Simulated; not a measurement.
# ZrO2: rattled cells

Aim: for ZrO2, compute energies and forces of randomly disturbed cells.

Program: an electronic-structure code. Level of theory: DFT r2SCAN, scalar-relativistic, plane waves, PAW. These are calculated values, not measurements.

**1. The system as given**

It takes space group P4_2/nmc (No. 137, tetragonal). Conventional cell: a = 3.596 Å, b = 3.596 Å, c = 5.177 Å, α = 90.00°, β = 90.00°, γ = 90.00°. Zr (site symmetry -4m2) has 8 O at 2.08 to 2.37 Å as nearest neighbours. O (site symmetry 2mm) is surrounded by 4 Zr at 2.08 to 2.37 Å.

Coordinates:

```cif
data_structure
_symmetry_space_group_name_H-M 'P4_2/nmc:1'
_symmetry_Int_Tables_number 137
_cell_length_a 3.5961
_cell_length_b 3.5961
_cell_length_c 5.1770
_cell_angle_alpha 90.000
_cell_angle_beta 90.000
_cell_angle_gamma 90.000
_cell_volume 66.95
loop_
_atom_site_label
_atom_site_type_symbol
_atom_site_symmetry_multiplicity
_atom_site_Wyckoff_symbol
_atom_site_fract_x
_atom_site_fract_y
_atom_site_fract_z
_atom_site_occupancy
Zr1 Zr 2 a 0.00000 0.00000 0.00000 1
O1 O 4 d 0.00000 0.50000 0.20300 1
```

Source of the structure: the Crystallography Open Database.

**2. A first look at the start**

File input.yaml:

```yaml
crystal:
  lattice:
    - [3.5961, 0.0, 0.0]
    - [0.0, 3.5961, 0.0]
    - [0.0, 0.0, 5.177]
  atoms:
    - { symbol: Zr, position: [0.0, 0.0, 0.0] }
    - { symbol: Zr, position: [0.5, 0.5, 0.5] }
    - { symbol: O, position: [0.0, 0.5, 0.203] }
    - { symbol: O, position: [0.0, 0.5, 0.703] }
    - { symbol: O, position: [0.5, 0.0, 0.297] }
    - { symbol: O, position: [0.5, 0.0, 0.797] }
basis:
  ecutwfc: 500
kpoints:
  mp_grid: { grid: [6, 6, 4] }
hamiltonian:
  xc: r2scan
scf:
  occupations: { method: gaussian, width: 0.1 }
output:
  forces: true
  stress: true
  eigenvalues: true
```

Started as:

```bash
> dft run input.yaml --threads 2 --pin off --max-ram 5120MiB --backend cpu --events-out ev --progress --plain --runs-dir out
```

Standard output, shortened:

```text
[...]
SCF converged after 7 iterations
Free energy (F): -10676.286446 eV
[...]
E sigma→0 (E₀):  -10676.286446 eV
Fermi energy:    13.258772 eV
[...]
--- Forces (eV/Å), atoms counted from 1 ---
  atom   1  Zr     0.00000000     0.00000000     0.00000000
  atom   2  Zr     0.00000000     0.00000000    -0.00000000
  atom   3  O      0.00000000     0.00000000    -0.06425797
  atom   4  O      0.00000000     0.00000000    -0.06425797
  atom   5  O      0.00000000     0.00000000     0.06425797
  atom   6  O      0.00000000     0.00000000     0.06425797
[...]
--- Stress (GPa, compression-positive) ---
        1.111203       0.000000       0.000000
        0.000000       1.111203       0.000000
        0.000000       0.000000       2.198613
  P = ⅓ Tr σ = 1.4737 GPa (14.737 kbar)
--- Band table (eV; the first three rows and the last of 30) ---
  k-point 0: bands = ["-37.9153", "-37.8573", "-15.8145", "-15.2110", "-15.2110", "-15.0925", "-15.0540", "-15.0540", "-7.5953", "-6.3786", "-5.6479", "-5.3964", "5.9435", "6.2419", "6.3849", "6.3849", "8.4690", "8.4690", "9.7030", "9.7030", "10.4710", "10.8620", "10.8656", "10.8656", [...]
[...]
```

Run time: 8.3 s. Hardware: 2 threads of Intel Xeon at 2.50GHz (Skylake/Cascade Lake), shared host; peak memory 0.52 GiB.

No relaxation comes first: the listed cell is the starting point.

**3. The undisturbed cell**

Edit input.yaml of step 2 so:

```diff
@@ -15,3 +15,3 @@
 kpoints:
-  mp_grid: { grid: [6, 6, 4] }
+  mp_grid: { grid: [6, 6, 6] }
 hamiltonian:
@@ -19,3 +19,3 @@
 scf:
-  occupations: { method: gaussian, width: 0.1 }
+  occupations: { method: gaussian, width: 0.05 }
 output:
```

Started as:

```bash
> dft run input.yaml --threads 2 --pin off --max-ram 5120MiB --backend cpu --events-out ev --progress --plain --runs-dir out
```

Standard output, shortened:

```text
Warning: RAYON_NUM_THREADS=2 ignored (pool sized by the plan → 2); use --threads N
[...]
Pseudopotentials: kind: paw
Pseudopotential: Zr, paw, valence charge 12, recommended cutoff 500 eV (meta_gga), Zr.paw
Pseudopotential: O, paw, valence charge 6, recommended cutoff 500 eV (meta_gga), O.paw
Functional definition: r2SCAN
[...]
Crystal: 6 atoms, lattice volume = 66.949 Å³
Basis set: ecut = 500 eV, 1715 PW (Γ), exchange–correlation on 108×108×160 points (64 copies of the dense FFT grid, shifted against one another)
Bands: 30, of which v1, the nominal top of the filled ones, is band 24 counted from 1 (23 counted from 0)
Symmetry: 16 space group operations
Space group: P42/nmc (ITA 137), of the structure as read, at distance tolerance 4.1e-5 Å
k-points: 40 of 216
[...]
SCF iter   1: F=—  HF=-10676.158472 eV  |F-HF|=—  |Δ(HF+E_count)|=         —  Δρ=1.52e-2  dr2=1.83e-1  dr2_τ=3.87e-1  ethr=1.77e-3  ⟨swp⟩=5.6  Hψ=4982  notcnv=0
[...]
SCF iter   7: F=-10676.286522 eV  HF=-10676.286522 eV  |F-HF|=8.20e-9  |Δ(HF+E_count)|=   8.60e-8  Δρ=4.46e-6  dr2=1.43e-8  dr2_τ=3.62e-10  ethr=2.08e-10  ⟨swp⟩=5.2  Hψ=4130  notcnv=0
[...]
SCF converged after 7 iterations
Free energy (F): -10676.286522 eV
[...]
E sigma→0 (E₀):  -10676.286522 eV
Fermi energy:    13.257162 eV
[...]
--- Forces (eV/Å), atoms counted from 1 ---
  atom   1  Zr     0.00000000     0.00000000     0.00000000
  atom   2  Zr     0.00000000     0.00000000     0.00000000
  atom   3  O      0.00000000     0.00000000    -0.06416855
  atom   4  O      0.00000000     0.00000000    -0.06416855
  atom   5  O      0.00000000     0.00000000     0.06416855
  atom   6  O      0.00000000     0.00000000     0.06416855
[...]
--- Stress (GPa, compression-positive) ---
        1.111214       0.000000       0.000000
        0.000000       1.111214       0.000000
        0.000000       0.000000       2.196990
  P = ⅓ Tr σ = 1.4731 GPa (14.731 kbar)
--- Band table (eV; the first three rows and the last of 40) ---
[... band rows left out ...]
[...]
```

Run time: 10 s. Hardware: 2 threads of Intel Xeon at 2.50GHz (Skylake/Cascade Lake), shared host; peak memory 0.54 GiB.

Reference values: F = -10676.2865 eV; pressure 1.47 GPa; largest force 0.064 eV/Å; gap on the mesh 4.57 eV.

**4. Setting up rattled cells**

All atoms are moved at random with no net shift, in some cells together with a random strain.

**5. Point rms move = 0.311 Å**

File input.yaml:

```yaml
crystal:
  lattice:
    - [3.6878950728, 0.2679457552, 0.073287043]
    - [0.2679457552, 3.7097837445, -0.3139081434]
    - [0.1055051365, -0.4519069154, 5.6437631989]
  atoms:
    - { symbol: Zr, position: [-0.0395453317, -0.0791290168, -0.0248340043] }
    - { symbol: Zr, position: [0.4982022302, 0.5923812746, 0.5072646604] }
    - { symbol: O, position: [-0.0753021, 0.5247471804, 0.1531507035] }
    - { symbol: O, position: [0.0432328931, 0.5089136179, 0.7496143472] }
    - { symbol: O, position: [0.5475195282, -0.0040292532, 0.3386990891] }
    - { symbol: O, position: [0.5258927802, -0.0428838029, 0.7761052041] }
basis:
  ecutwfc: 500
kpoints:
  mp_grid: { grid: [6, 6, 6] }
hamiltonian:
  xc: r2scan
scf:
  occupations: { method: gaussian, width: 0.05 }
output:
  forces: true
  stress: true
  eigenvalues: true
```

Started as:

```bash
> dft run input.yaml --threads 2 --pin off --max-ram 5120MiB --backend cpu --events-out ev --progress --plain --runs-dir out
```

Standard output, shortened:

```text
Warning: RAYON_NUM_THREADS=2 ignored (pool sized by the plan → 2); use --threads N
[...]
[... 4 set-up lines as earlier in the session ...]
[...]
Crystal: 6 atoms, lattice volume = 76.239 Å³
Basis set: ecut = 500 eV, 1945 PW (Γ), exchange–correlation on 108×120×180 points (64 copies of the dense FFT grid, shifted against one another)
Bands: 30, of which v1, the nominal top of the filled ones, is band 24 counted from 1 (23 counted from 0)
Symmetry: 1 space group operations
Space group: P1 (ITA 1), of the structure as read, at distance tolerance 4.2e-5 Å
k-points: 112 of 216 (time reversal used)
[...]
SCF iter   1: F=—  HF=-10671.895353 eV  |F-HF|=—  |Δ(HF+E_count)|=         —  Δρ=1.64e-2  dr2=2.56e-1  dr2_τ=4.49e-1  ethr=1.77e-3  ⟨swp⟩=5.6  Hψ=13296  notcnv=0
[...]
SCF iter   9: F=-10672.005790 eV  HF=-10672.005790 eV  |F-HF|=1.10e-9  |Δ(HF+E_count)|=   1.04e-8  Δρ=1.87e-6  dr2=2.19e-9  dr2_τ=2.67e-10  ethr=2.08e-10  ⟨swp⟩=5.2  Hψ=10918  notcnv=0
[...]
SCF converged after 9 iterations
Free energy (F): -10672.005790 eV
[...]
E sigma→0 (E₀):  -10672.005790 eV
Fermi energy:    11.626233 eV
[...]
--- Forces (eV/Å), atoms counted from 1 ---
  atom   1  Zr     0.19105325     4.35589082     4.31810271
  atom   2  Zr     1.04941574    -2.88683128    -2.53585261
  atom   3  O      1.51117383    -3.55866788     2.19451483
  atom   4  O      1.08460869    -3.22206310    -6.71960466
  atom   5  O     -1.87954137     3.32575863    -0.28272115
  atom   6  O     -1.95673743     1.98591682     3.02556920
[...]
--- Stress (GPa, compression-positive) ---
        2.907273     -18.579812      -2.100036
      -18.579806      16.303668      14.998907
       -2.100035      14.998914       9.978973
  P = ⅓ Tr σ = 9.7300 GPa (97.300 kbar)
--- Band table (eV; the first three rows and the last of 112) ---
[...]
```

Run time: 48 s. Hardware: 2 threads of Intel Xeon at 2.50GHz (Skylake/Cascade Lake), shared host; peak memory 0.62 GiB.

**6. Point rms move = 0.054 Å**

File input.yaml:

```yaml
crystal:
  lattice:
    - [3.5141784482, -0.0108187608, -0.0205084344]
    - [-0.0108187608, 3.4848468563, -0.0331235656]
    - [-0.0295242526, -0.0476851865, 4.9771361402]
  atoms:
    - { symbol: Zr, position: [0.0036805073, -0.0128020806, -0.0032121464] }
    - { symbol: Zr, position: [0.5060373014, 0.5178735056, 0.4931218851] }
    - { symbol: O, position: [0.0028233403, 0.4879747249, 0.1982518095] }
    - { symbol: O, position: [-0.0017307434, 0.5038385914, 0.7139566226] }
    - { symbol: O, position: [0.5014576296, 0.0081093346, 0.2986745468] }
    - { symbol: O, position: [0.4877319649, -0.004994076, 0.7992072824] }
basis:
  ecutwfc: 500
kpoints:
  mp_grid: { grid: [6, 6, 6] }
hamiltonian:
  xc: r2scan
scf:
  occupations: { method: gaussian, width: 0.05 }
output:
  forces: true
  stress: true
  eigenvalues: true
```

Started as:

```bash
> dft run input.yaml --threads 2 --pin off --max-ram 5120MiB --backend cpu --events-out ev --progress --plain --runs-dir out
```

Standard output, shortened:

```text
Warning: RAYON_NUM_THREADS=2 ignored (pool sized by the plan → 2); use --threads N
[...]
[... 4 set-up lines as earlier in the session ...]
[...]
Crystal: 6 atoms, lattice volume = 60.944 Å³
Basis set: ecut = 500 eV, 1525 PW (Γ), exchange–correlation on 108×108×160 points (64 copies of the dense FFT grid, shifted against one another)
Bands: 30, of which v1, the nominal top of the filled ones, is band 24 counted from 1 (23 counted from 0)
[... 1 set-up line as earlier in the session ...]
Space group: P1 (ITA 1), of the structure as read, at distance tolerance 3.9e-5 Å
k-points: 112 of 216 (time reversal used)
[...]
SCF iter   1: F=—  HF=-10675.379864 eV  |F-HF|=—  |Δ(HF+E_count)|=         —  Δρ=1.52e-2  dr2=1.52e-1  dr2_τ=4.91e-1  ethr=1.77e-3  ⟨swp⟩=5.8  Hψ=13943  notcnv=0
[...]
SCF iter   7: F=-10675.553829 eV  HF=-10675.553829 eV  |F-HF|=7.14e-9  |Δ(HF+E_count)|=   2.24e-7  Δρ=7.76e-6  dr2=2.36e-8  dr2_τ=8.23e-9  ethr=2.08e-10  ⟨swp⟩=6.0  Hψ=13801  notcnv=0
[...]
SCF converged after 7 iterations
Free energy (F): -10675.553829 eV
[...]
E sigma→0 (E₀):  -10675.553829 eV
Fermi energy:    15.000389 eV
[...]
--- Forces (eV/Å), atoms counted from 1 ---
  atom   1  Zr    -0.57485978    -0.03092507    -0.17129632
  atom   2  Zr    -0.42922294    -0.36873589     1.28746245
  atom   3  O     -0.15706191     1.02676181     1.52481925
  atom   4  O      0.05979401    -0.43517604    -1.19004219
  atom   5  O      0.06389999    -0.47577733    -0.74431911
  atom   6  O      1.03745375     0.28385157    -0.70666243
[...]
--- Stress (GPa, compression-positive) ---
       25.372319       1.432385       0.403901
        1.432383      35.713608       2.233328
        0.403903       2.233326      33.737007
  P = ⅓ Tr σ = 31.6076 GPa (316.076 kbar)
--- Band table (eV; the first three rows and the last of 112) ---
[...]
```

It took 33 s on 2 threads of Intel Xeon at 2.50GHz (Skylake/Cascade Lake), shared host; peak memory 0.56 GiB.

**7. At rms move = 0.040 Å**

File input.yaml:

```yaml
crystal:
  lattice:
    - [3.5961, 0.0, 0.0]
    - [0.0, 3.5961, 0.0]
    - [0.0, 0.0, 5.177]
  atoms:
    - { symbol: Zr, position: [0.0048507423, -0.0080570139, -0.0085977402] }
    - { symbol: Zr, position: [0.5032915006, 0.4902733499, 0.5048340973] }
    - { symbol: O, position: [-0.0015541881, 0.5010520928, 0.2042953977] }
    - { symbol: O, position: [-0.0107545131, 0.498033457, 0.7020271266] }
    - { symbol: O, position: [0.5041757245, 0.009178772, 0.2993818066] }
    - { symbol: O, position: [0.4999907338, 0.0095193422, 0.798059312] }
basis:
  ecutwfc: 500
kpoints:
  mp_grid: { grid: [6, 6, 6] }
hamiltonian:
  xc: r2scan
scf:
  occupations: { method: gaussian, width: 0.05 }
output:
  forces: true
  stress: true
  eigenvalues: true
```

Started as:

```bash
> dft run input.yaml --threads 2 --pin off --max-ram 5120MiB --backend cpu --events-out ev --progress --plain --runs-dir out
```

Standard output, shortened:

```text
[...]
SCF converged after 8 iterations
Free energy (F): -10676.183450 eV
[...]
E sigma→0 (E₀):  -10676.183450 eV
Fermi energy:    13.401109 eV
[...]
--- Forces (eV/Å), atoms counted from 1 ---
  atom   1  Zr    -0.25517155     0.27641626     1.53330378
  atom   2  Zr    -0.42838472     0.43242232    -1.28397401
  atom   3  O      0.10271301     0.00845503    -0.49397665
  atom   4  O      0.83538959     0.25174369     0.32733023
  atom   5  O     -0.15525378    -0.73624726     0.06702078
  atom   6  O     -0.09929691    -0.23276670    -0.14969406
[...]
--- Stress (GPa, compression-positive) ---
        4.996789       0.119925       0.549261
        0.119926      -0.681019       0.306950
        0.549260       0.306949       2.946771
  P = ⅓ Tr σ = 2.4208 GPa (24.208 kbar)
--- Band table (eV; the first three rows and the last of 112) ---
  k-point 0: bands = ["-37.9266", "-37.8266", "-15.8217", "-15.2478", "-15.2028", "-15.0909", "-15.0593", "-15.0231", "-7.6173", "-6.4736", "-5.6279", "-5.3220", "5.9211", "6.2172", "6.3191", "6.4109", "8.4189", "8.5765", "9.4622", "9.8274", "10.4468", "10.6228", "10.8680", "11.1245", [...]
[...]
```

Run time: 40 s. Hardware: 2 threads of Intel Xeon at 2.50GHz (Skylake/Cascade Lake), shared host; peak memory 0.58 GiB.

**8. At rms move = 0.040 Å**

File input.yaml:

```yaml
crystal:
  lattice:
    - [3.5961, 0.0, 0.0]
    - [0.0, 3.5961, 0.0]
    - [0.0, 0.0, 5.177]
  atoms:
    - { symbol: Zr, position: [0.0011003422, 0.0038551688, -0.0008156333] }
    - { symbol: Zr, position: [0.507662277, 0.5020617005, 0.4951107771] }
    - { symbol: O, position: [-0.0047606677, 0.4820078073, 0.2021024443] }
    - { symbol: O, position: [-0.0008711319, 0.4986792986, 0.7031898156] }
    - { symbol: O, position: [0.5003849781, 0.0006757753, 0.3031753077] }
    - { symbol: O, position: [0.4964842023, 0.0127202496, 0.7972372887] }
basis:
  ecutwfc: 500
kpoints:
  mp_grid: { grid: [6, 6, 6] }
hamiltonian:
  xc: r2scan
scf:
  occupations: { method: gaussian, width: 0.05 }
output:
  forces: true
  stress: true
  eigenvalues: true
```

Started as:

```bash
> dft run input.yaml --threads 2 --pin off --max-ram 5120MiB --backend cpu --events-out ev --progress --plain --runs-dir out
```

Standard output, shortened:

```text
Warning: RAYON_NUM_THREADS=2 ignored (pool sized by the plan → 2); use --threads N
[...]
[... 4 set-up lines as earlier in the session ...]
[...]
Crystal: 6 atoms, lattice volume = 66.949 Å³
Basis set: ecut = 500 eV, 1715 PW (Γ), exchange–correlation on 108×108×160 points (64 copies of the dense FFT grid, shifted against one another)
Bands: 30, of which v1, the nominal top of the filled ones, is band 24 counted from 1 (23 counted from 0)
[... 1 set-up line as earlier in the session ...]
Space group: P1 (ITA 1), of the structure as read, at distance tolerance 4.1e-5 Å
k-points: 112 of 216 (time reversal used)
[...]
SCF iter   1: F=—  HF=-10676.083995 eV  |F-HF|=—  |Δ(HF+E_count)|=         —  Δρ=1.52e-2  dr2=1.83e-1  dr2_τ=3.91e-1  ethr=1.77e-3  ⟨swp⟩=5.7  Hψ=13823  notcnv=0
[...]
SCF iter   8: F=-10676.211752 eV  HF=-10676.211752 eV  |F-HF|=5.43e-9  |Δ(HF+E_count)|=   5.71e-8  Δρ=3.96e-6  dr2=9.27e-9  dr2_τ=6.45e-10  ethr=2.08e-10  ⟨swp⟩=3.0  Hψ=12609  notcnv=0
[...]
SCF converged after 8 iterations
Free energy (F): -10676.211752 eV
[...]
E sigma→0 (E₀):  -10676.211752 eV
Fermi energy:    13.309785 eV
[...]
--- Forces (eV/Å), atoms counted from 1 ---
  atom   1  Zr    -0.13563466    -0.54188099    -0.45728323
  atom   2  Zr    -0.21759218    -0.19795800     0.79062379
  atom   3  O      0.08254355     1.24206717     0.06996903
  atom   4  O      0.12799518     0.23058056    -0.22592414
  atom   5  O     -0.09046928    -0.39801122    -0.50938734
  atom   6  O      0.23314887    -0.33480620     0.33205513
[...]
--- Stress (GPa, compression-positive) ---
        0.447237       0.048892       0.148621
        0.048892       3.748117       1.130498
        0.148621       1.130498       3.366582
  P = ⅓ Tr σ = 2.5206 GPa (25.206 kbar)
--- Band table (eV; the first three rows and the last of 112) ---
[... band rows left out ...]
[...]
```

It took 42 s on 2 threads of Intel Xeon at 2.50GHz (Skylake/Cascade Lake), shared host; peak memory 0.58 GiB.

**9. Point rms move = 0.149 Å**

File input.yaml:

```yaml
crystal:
  lattice:
    - [3.5961, 0.0, 0.0]
    - [0.0, 3.5961, 0.0]
    - [0.0, 0.0, 5.177]
  atoms:
    - { symbol: Zr, position: [-0.0240161175, -0.0284741241, 0.0061740384] }
    - { symbol: Zr, position: [0.5080885354, 0.5344286844, 0.5210802164] }
    - { symbol: O, position: [-0.0044215185, 0.5396120301, 0.1918779477] }
    - { symbol: O, position: [-0.0117048088, 0.455536311, 0.7123092425] }
    - { symbol: O, position: [0.5210308021, -0.0204215505, 0.27308068] }
    - { symbol: O, position: [0.5110231072, 0.0193186492, 0.795477875] }
basis:
  ecutwfc: 500
kpoints:
  mp_grid: { grid: [6, 6, 6] }
hamiltonian:
  xc: r2scan
scf:
  occupations: { method: gaussian, width: 0.05 }
output:
  forces: true
  stress: true
  eigenvalues: true
```

Started as:

```bash
> dft run input.yaml --threads 2 --pin off --max-ram 5120MiB --backend cpu --events-out ev --progress --plain --runs-dir out
```

Standard output, shortened:

```text
[...]
SCF converged after 8 iterations
Free energy (F): -10675.004272 eV
[...]
E sigma→0 (E₀):  -10675.004272 eV
Fermi energy:    13.457156 eV
[...]
--- Forces (eV/Å), atoms counted from 1 ---
  atom   1  Zr     1.22428838     3.50439274    -0.73661753
  atom   2  Zr    -0.44273221    -0.77549961    -1.44091501
  atom   3  O      0.59550999    -5.01468132     2.63930679
  atom   4  O      1.18428620     1.99284765    -1.10880770
  atom   5  O     -0.90612448     1.97500987     1.99837889
  atom   6  O     -1.65521643    -1.68210268    -1.35132457
[...]
--- Stress (GPa, compression-positive) ---
       11.037256      -1.239693       3.160077
       -1.239684      10.685324     -11.462399
        3.160071     -11.462402       7.855815
  P = ⅓ Tr σ = 9.8595 GPa (98.595 kbar)
--- Band table (eV; the first three rows and the last of 112) ---
[...]
```

It took 39 s on 2 threads of Intel Xeon at 2.50GHz (Skylake/Cascade Lake), shared host; peak memory 0.58 GiB.

**10. Point rms move = 0.184 Å**

File input.yaml:

```yaml
crystal:
  lattice:
    - [3.541475582, -0.1369229913, 0.1174949316]
    - [-0.1369229913, 3.6025726341, 0.0027434685]
    - [0.1691474822, 0.0039495388, 5.5784280412]
  atoms:
    - { symbol: Zr, position: [0.0434727458, 0.0432826616, -0.0146217387] }
    - { symbol: Zr, position: [0.4951870993, 0.4768969904, 0.5206754754] }
    - { symbol: O, position: [-0.0264086212, 0.4634830175, 0.2228649267] }
    - { symbol: O, position: [-0.0394042613, 0.5195215463, 0.6958981341] }
    - { symbol: O, position: [0.5476686214, 0.015430899, 0.2688231726] }
    - { symbol: O, position: [0.4794844159, -0.018615115, 0.80636003] }
basis:
  ecutwfc: 500
kpoints:
  mp_grid: { grid: [6, 6, 6] }
hamiltonian:
  xc: r2scan
scf:
  occupations: { method: gaussian, width: 0.05 }
output:
  forces: true
  stress: true
  eigenvalues: true
```

Started as:

```bash
> dft run input.yaml --threads 2 --pin off --max-ram 5120MiB --backend cpu --events-out ev --progress --plain --runs-dir out
```

Standard output, shortened:

```text
Warning: RAYON_NUM_THREADS=2 ignored (pool sized by the plan → 2); use --threads N
[...]
[... 4 set-up lines as earlier in the session ...]
[...]
Crystal: 6 atoms, lattice volume = 70.996 Å³
Basis set: ecut = 500 eV, 1813 PW (Γ), exchange–correlation on 108×108×180 points (64 copies of the dense FFT grid, shifted against one another)
Bands: 30, of which v1, the nominal top of the filled ones, is band 24 counted from 1 (23 counted from 0)
[... 2 set-up lines as earlier in the session ...]
k-points: 112 of 216 (time reversal used)
[...]
SCF iter   1: F=—  HF=-10673.131780 eV  |F-HF|=—  |Δ(HF+E_count)|=         —  Δρ=1.88e-2  dr2=3.37e-1  dr2_τ=4.05e-1  ethr=1.77e-3  ⟨swp⟩=5.6  Hψ=13819  notcnv=0
[...]
SCF iter   9: F=-10673.222432 eV  HF=-10673.222432 eV  |F-HF|=3.68e-9  |Δ(HF+E_count)|=   7.69e-9  Δρ=3.82e-6  dr2=8.82e-9  dr2_τ=1.27e-9  ethr=2.08e-10  ⟨swp⟩=7.8  Hψ=11745  notcnv=0
[...]
SCF converged after 9 iterations
Free energy (F): -10673.222432 eV
[...]
E sigma→0 (E₀):  -10673.222432 eV
Fermi energy:    13.186942 eV
[...]
--- Forces (eV/Å), atoms counted from 1 ---
  atom   1  Zr    -5.26958528    -0.38937968     5.83771376
  atom   2  Zr     0.08210408     0.31030361    -5.30036977
  atom   3  O      2.56731791     2.75835655    -1.62574057
  atom   4  O      1.71434842    -0.83697364     1.23509269
  atom   5  O     -3.04723268    -2.14094662     2.91263971
  atom   6  O      3.95300301     0.29864121    -3.05930527
[...]
--- Stress (GPa, compression-positive) ---
       24.518082      13.071191     -11.758850
       13.071193      -0.517921       2.974087
      -11.758854       2.974093     -20.756702
  P = ⅓ Tr σ = 1.0812 GPa (10.812 kbar)
--- Band table (eV; the first three rows and the last of 112) ---
[...]
```

Wall time 48 s (2 threads of Intel Xeon at 2.50GHz (Skylake/Cascade Lake), shared host); peak memory 0.6 GiB.

[end of part 1 of 2]
